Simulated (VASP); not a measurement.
# CuCl (P6_3mc) in VASP: further runs

The runs below take CuCl through electric field gradients, core levels, with PBE.

Program: VASP 6.6.1. These are calculated values, not measurements. Logs are shortened: lines on timing, memory, paths and dates and some standing lists are left out, and cuts for length are marked.

## 1. The crystal as given

Symmetry: P6_3mc, No. 186, hexagonal system. Conventional cell: a = 3.910 Å, b = 3.910 Å, c = 6.420 Å, α = 90.00°, β = 90.00°, γ = 120.00°. Cu (site symmetry 3m) has 4 Cl at 2.38 to 2.47 Å as nearest neighbours. Cl (site symmetry 3m) is surrounded by 4 Cu at 2.38 to 2.47 Å.

## 2. Electric field gradients, PBE

File INCAR:

```
PREC = Accurate ; ENCUT = 520
EDIFF = 1E-8 ; ISMEAR = 0
SIGMA = 0.02 ; LREAL = F
LASPH = T ; NELM = 80
ALGO = Normal ; ISIF = 2
LWAVE = F ; LCHARG = F
GGA = PE ; LEFG = T
```

File KPOINTS:

```
Automatic mesh
0
Gamma
  8 8 4
```

File POSCAR:

```
CuCl
1.0
    3.9100000000      0.0000000000      0.0000000000
   -1.9550000000      3.3861593288      0.0000000000
    0.0000000000      0.0000000000      6.4200000000
Cu Cl
2 2
Direct
    0.6666666667      0.3333333333      0.5000000000
    0.3333333333      0.6666666667      0.0000000000
    0.6666666667      0.3333333333      0.8850000000
    0.3333333333      0.6666666667      0.3850000000
```

Potentials or basis: VASP PAW PBE potentials, release 64 (Cu, Cl).

Launch:

```
> cat potpaw_PBE.64/Cu/POTCAR potpaw_PBE.64/Cl/POTCAR > POTCAR
> mpirun -np 1 vasp_std > vasp.out
```

OUTCAR:

```text
PREC = Accurate
   ENCUT = 520
   EDIFF = 1E-8
   ISMEAR = 0
   LREAL = F
   LASPH = T
   NELM = 80
   ISIF = 2
   GGA = PE

 ion  position               nearest neighbor table
   1  0.667  0.333  0.500-   4 2.38   4 2.38   4 2.38   3 2.47
   2  0.333  0.667  0.000-   3 2.38   3 2.38   3 2.38   4 2.47
   3  0.667  0.333  0.885-   2 2.38   2 2.38   2 2.38   1 2.47
   4  0.333  0.667  0.385-   1 2.38   1 2.38   1 2.38   2 2.47

  LATTYP: Found a hexagonal cell.
 ALAT       =     3.9100000000
 C/A-ratio  =     1.6419437340

  Lattice vectors:

 A1 = (   3.9100000000,   0.0000000000,   0.0000000000)
 A2 = (  -1.9550000000,   3.3861593288,   0.0000000000)
 A3 = (   0.0000000000,   0.0000000000,   6.4200000000)

Analysis of symmetry for initial positions (statically):
=====================================================================
 Subroutine PRICEL returns:
 Original cell was already a primitive cell.

 Routine SETGRP: Setting up the symmetry group for a
 hexagonal supercell.

 Subroutine GETGRP returns: Found 12 space group operations
 (whereof  6 operations were pure point group operations)
 out of a pool of 24 trial point group operations.

The static configuration has the point symmetry C_3v.
 The point group associated with its full space group is C_6v.

Analysis of symmetry for dynamics (positions and initial velocities):
=====================================================================
 Subroutine PRICEL returns:
 Original cell was already a primitive cell.

 Routine SETGRP: Setting up the symmetry group for a
 hexagonal supercell.

 Subroutine GETGRP returns: Found 12 space group operations
 (whereof  6 operations were pure point group operations)
 out of a pool of 24 trial point group operations.

The dynamic configuration has the point symmetry C_3v.
 The point group associated with its full space group is C_6v.

 Subroutine INISYM returns: Found 12 space group operations
 (whereof  6 operations are pure point group operations),
 and found     1 'primitive' translations

----------------------------------------------------------------------------------------

                                     Primitive cell

  volume of cell :      85.0000

  direct lattice vectors                    reciprocal lattice vectors
     3.910000000  0.000000000  0.000000000     0.255754476  0.147659915  0.000000000
    -1.955000000  3.386159329  0.000000000     0.000000000  0.295319831  0.000000000
     0.000000000  0.000000000  6.420000000     0.000000000  0.000000000  0.155763240

  length of vectors
     3.910000000  3.910000000  6.420000000     0.295319831  0.295319831  0.155763240

  position of ions in fractional coordinates (direct lattice)
     0.666666667  0.333333333  0.500000000
     0.333333333  0.666666667  0.000000000
     0.666666667  0.333333333  0.885000000
     0.333333333  0.666666667  0.385000000

  ion indices of the primitive-cell ions
   primitive index   ion index
                 1           1
                 2           2
                 3           3
                 4           4

----------------------------------------------------------------------------------------

 KPOINTS: Automatic mesh

Automatic generation of k-mesh.
 Grid dimensions read from file:
 generate k-points for:    8    8    4

 Generating k-lattice:

  Cartesian coordinates                     Fractional coordinates (reciprocal lattice)
     0.031969309  0.018457489  0.000000000     0.125000000  0.000000000  0.000000000
     0.000000000  0.036914979  0.000000000     0.000000000  0.125000000  0.000000000
     0.000000000  0.000000000  0.038940810     0.000000000  0.000000000  0.250000000

  Length of vectors
     0.036914979  0.036914979  0.038940810

  Shift w.r.t. Gamma in fractional coordinates (k-lattice)
     0.000000000  0.000000000  0.000000000

 Subroutine IBZKPT returns following result:
 ===========================================

 Found     30 irreducible k-points:

 Following reciprocal coordinates:
            Coordinates               Weight
  0.000000  0.000000  0.000000      1.000000
  0.125000  0.000000  0.000000      6.000000
  0.250000  0.000000  0.000000      6.000000
  0.375000 -0.000000  0.000000      6.000000
  0.500000  0.000000  0.000000      3.000000
  0.125000  0.125000  0.000000      6.000000
[... 16 lines left out ...]
  0.250000  0.000000  0.500000      6.000000
  0.375000 -0.000000  0.500000      6.000000
 [... further k-points ...]
   k-points           NKPTS =     30   k-points in BZ     NKDIM =     30   number of bands    NBANDS=     22
   number of dos      NEDOS =    301   number of ions     NIONS =      4
   total plane-waves  NPLWV =  43200
   dimension x,y,z NGX =    30 NGY =   30 NGZ =   48
   dimension x,y,z NGXF=    60 NGYF=   60 NGZF=   96
   ions per type =               2   2
   NGX,Y,Z   is equivalent  to a cutoff of  12.76, 12.76, 12.43 a.u.
   NGXF,Y,Z  is equivalent  to a cutoff of  25.51, 25.51, 24.86 a.u.
 SYSTEM =  unknown system
   PREC   = accura    normal or accurate (medium, high low for compatibility)
   ISTART =      0    job   : 0-new  1-cont  2-samecut
   ICHARG =      2    charge: 1-file 2-atom 10-const
   ISPIN  =      1    spin polarized calculation?
   LNONCOLLINEAR =      F non collinear calculations
   LSORBIT =      F    spin-orbit coupling
   LASPH  =      T    aspherical Exc in radial PAW
   ENCUT  =  520.0 eV  38.22 Ry    6.18 a.u.   7.27  7.27 11.94*2*pi/ulx,y,z
   NELM   =     80;   NELMIN=  2; NELMDL= -5     # of ELM steps
   EDIFF  = 0.1E-07   stopping-criterion for ELM
   LREAL  =      F    real-space projection
   EDIFFG = 0.1E-06   stopping-criterion for IOM
   NSW    =      0    number of steps for IOM
   IBRION =     -1    ionic relax: 0-MD 1-quasi-New 2-CG
   NFREE  =      0    steps in history (QN), initial steepest desc. (CG)
   ISIF   =      2    stress and relaxation
   ISYM   =      2    0-nonsym 1-usesym 2-fastsym
   POTIM  = 0.5000    time-step for ionic-motion
   TEBEG  =    0.0;   TEEND  =   0.0 temperature during run
   PSTRESS=    0.0 pullay stress
   NELECT =      36.0000    total number of electrons
   NUPDOWN=      -1.0000    fix difference up-down
   EMIN   =  10.00;   EMAX   =-10.00  energy-range for DOS
   EFERMI =   0.00;   METHOD = LEGACY
   ISMEAR =     0;   SIGMA  =   0.02  broadening in eV -4-tet -1-fermi 0-gaus
   EFERMI_NEDOS =   21; number of points for ismear=-14 and -15
   IALGO  =     38    algorithm
   IMIX   =      4    mixing-type and parameters
     AMIX     =   0.40;   BMIX     =  1.00
     AMIX_MAG =   1.60;   BMIX_MAG =  1.00
  volume/ion in A,a.u.               =      21.25       143.40
  Fermi-wavevector in a.u.,A,eV,Ry     =   1.229427  2.323279 20.565067  1.511490
  Thomas-Fermi vector in A             =   2.364314
   LORBIT       =      0    0 simple, 1 ext, 2 COOP (PROOUT), +10 PAW based schemes
   GGA     = PE    functional components
   LHFCALC =     F    Hartree Fock is set to
   AEXX    =    0.0000 exact exchange contribution
   IVDW    =     0    specifies the selected vdW correction
   LEPSILON=     F    determine dielectric tensor
   LRPA    =     F    only Hartree local field effects (RPA)
 non-spin polarized calculation
 Gauss-broadening in eV      SIGMA  =   0.02
  energy-cutoff  :      520.00
  volume of cell :       85.00
 maximum number of plane-waves:      2316
 NGX is ok and might be reduce to    30
   NGX = 15   NGY = 15   NGZ = 23

 number of electron      35.9999983 magnetization

 Free energy of the ion-electron system (eV)
  ---------------------------------------------------
  ext. energy  EPLUGINS =         0.00000000
  ---------------------------------------------------
  free energy    TOTEN  =       -12.63568109 eV

  energy without entropy =      -12.63568109  energy(sigma->0) =      -12.63568109

 E-fermi :   3.4068     XC(G=0):  -9.0620

 val. band max:        3.2800787214   @ k =   0.0000   0.0000   0.0000
 cond. band min:       3.7245964958   @ k =   0.0000   0.0000   0.0000
 fundamental gap:      0.4445177744
 Fermi energy:         3.4068462997

 k-point     1 :       0.0000    0.0000    0.0000
  band No.  band energies     occupation
      1     -13.4652      2.00000
      2     -13.1024      2.00000
      3      -2.9113      2.00000
      4      -1.5114      2.00000
      5      -1.5114      2.00000
      6      -1.4560      2.00000
[... 14 lines left out ...]
     21       9.7618      0.00000
     22       9.9533      0.00000

 k-point     2 :       0.1250    0.0000    0.0000
  band No.  band energies     occupation
      1     -13.4186      2.00000
      2     -13.0782      2.00000
      3      -2.8194      2.00000
      4      -1.7328      2.00000
      5      -1.6624      2.00000
      6      -1.5366      2.00000
[... 14 lines left out ...]
     21       9.3117      0.00000
     22       9.7483      0.00000

 k-point     3 :       0.2500    0.0000    0.0000
  band No.  band energies     occupation
      1     -13.2985      2.00000
      2     -13.0232      2.00000
      3      -2.6000      2.00000
      4      -2.2123      2.00000
      5      -2.0751      2.00000
      6      -1.5776      2.00000
[... 14 lines left out ...]
     21       8.4731      0.00000
     22       9.4714      0.00000

 k-point     4 :       0.3750   -0.0000    0.0000
  band No.  band energies     occupation
      1     -13.1606      2.00000
      2     -12.9798      2.00000
      3      -2.7567      2.00000
      4      -2.4845      2.00000
      5      -2.1330      2.00000
      6      -1.6101      2.00000
[... 14 lines left out ...]
     21       8.0933      0.00000
     22       8.9561      0.00000

 k-point     5 :       0.5000    0.0000    0.0000
  band No.  band energies     occupation
      1     -13.0906      2.00000
      2     -12.9728      2.00000
      3      -2.9184      2.00000
      4      -2.6263      2.00000
      5      -1.9424      2.00000
      6      -1.6225      2.00000
[... 417 lines left out ...]
 k-point    22 :       0.1250    0.0000    0.5000
  band No.  band energies     occupation
      1     -13.2530      2.00000
      2     -13.2530      2.00000
      3      -2.2695      2.00000
      4      -2.2695      2.00000
      5      -1.5615      2.00000
      6      -1.5615      2.00000
[... 14 lines left out ...]
     21       8.7813      0.00000
     22       8.7813      0.00000

 k-point    23 :       0.2500    0.0000    0.5000
  band No.  band energies     occupation
      1     -13.1631      2.00000
      2     -13.1631      2.00000
      3      -2.5312      2.00000
      4      -2.5312      2.00000
      5      -1.5891      2.00000
      6      -1.5891      2.00000
[... 14 lines left out ...]
     21       8.4410      0.00000
     22       8.4410      0.00000

 k-point    24 :       0.3750   -0.0000    0.5000
  band No.  band energies     occupation
      1     -13.0699      2.00000
      2     -13.0699      2.00000
      3      -2.8560      2.00000
      4      -2.8560      2.00000
      5      -1.5224      2.00000
      6      -1.5224      2.00000
[... 14 lines left out ...]
     21       8.4055      0.00000
     22       8.4055      0.00000

 [... further k-points ...]
[... 5 lines left out ...]
  --------------------------------------------------------------------------------------
  -------------------------------------------------------------------------------------
  Total       -1.1840548     -1.1840548     -1.4263570     -0.0000000     -0.0000000     -0.0000000
  in kB      -22.3184088    -22.3184088    -26.8855943     -0.0000000     -0.0000000     -0.0000000
  external PRESSURE =     -23.8408040 kB  Pullay stress =       0.0000000 kB

 VOLUME and BASIS-vectors are now :
 -----------------------------------------------------------------------------
  energy-cutoff  :      520.00
  volume of cell :       85.00
      direct lattice vectors                 reciprocal lattice vectors
     3.910000000  0.000000000  0.000000000     0.255754476  0.147659915  0.000000000
    -1.955000000  3.386159329  0.000000000     0.000000000  0.295319831  0.000000000
     0.000000000  0.000000000  6.420000000     0.000000000  0.000000000  0.155763240

 POSITION                                       TOTAL-FORCE (eV/Angst)
 -----------------------------------------------------------------------------------
      1.95500      1.12872      3.21000        -0.000000      0.000000      0.046761
     -0.00000      2.25744      0.00000         0.000000     -0.000000      0.046761
      1.95500      1.12872      5.68170        -0.000000     -0.000000     -0.046761
     -0.00000      2.25744      2.47170         0.000000      0.000000     -0.046761
 -----------------------------------------------------------------------------------
    total drift:                               -0.000000     -0.000000      0.000364

  FREE ENERGIE OF THE ION-ELECTRON SYSTEM (eV)
  ---------------------------------------------------
  free  energy   TOTEN  =       -12.6356810861 eV

  energy  without entropy=      -12.6356810861  energy(sigma->0) =      -12.63568109

 Electric field gradients (V/A^2)
---------------------------------------------------------------------
 ion       V_xx      V_yy      V_zz      V_xy      V_xz      V_yz
---------------------------------------------------------------------
   1      -5.729    -5.737    11.466    -0.007    -0.000     0.000
   2      -5.729    -5.737    11.466    -0.007     0.000    -0.000
   3       5.044     5.045   -10.090     0.001     0.000    -0.000
   4       5.044     5.045   -10.090     0.001    -0.000     0.000
---------------------------------------------------------------------

 Electric field gradients after diagonalization (V/A^2)
 (convention: |V_zz| > |V_xx| > |V_yy|)
----------------------------------------------------------------------
 ion       V_xx      V_yy      V_zz     asymmetry (V_yy - V_xx)/ V_zz
----------------------------------------------------------------------
   1      -5.741    -5.725    11.466       0.001
   2      -5.741    -5.725    11.466       0.001
   3       5.046     5.044   -10.090       0.000
   4       5.046     5.044   -10.090       0.000
----------------------------------------------------------------------

           NMR quadrupolar parameters

 Cq : quadrupolar parameter    Cq=e*Q*V_zz/h
 eta: asymmetry parameters     (V_yy - V_xx)/ V_zz
 Q  : nuclear electric quadrupole moment in mb (millibarn)
----------------------------------------------------------------------
 ion       Cq(MHz)       eta       Q (mb)
----------------------------------------------------------------------
   1       0.028       0.001       1.000
   2       0.028       0.001       1.000
   3      -0.024       0.000       1.000
   4      -0.024       0.000       1.000
----------------------------------------------------------------------
```

Run time: 37 s. Hardware: 1 thread of Intel Xeon 6975P-C (Granite Rapids), shared host; peak memory 0.21 GiB.

What came out:

```yaml
Free_energy: -12.6357 eV
Pressure: -2.4 GPa
Largest_force: 0.047 eV/Å
Band_gap_on_the_k_mesh: 0.44 eV, direct
```

Forces in eV/Å, atoms in the order of the input:
```
Cu   0.000  0.000  0.047
Cu   0.000  0.000  0.047
Cl   0.000  0.000 -0.047
Cl   0.000  0.000 -0.047
```

Electric field gradients, principal values (V/Å²):
| atom | Vxx | Vyy | Vzz |
| --- | --- | --- | --- |
| 1 Cu | -5.725 | -5.741 | 11.466 |
| 2 Cu | -5.725 | -5.741 | 11.466 |
| 3 Cl | 5.044 | 5.046 | -10.090 |
| 4 Cl | 5.044 | 5.046 | -10.090 |

(Part 1 of 2 ends here.)
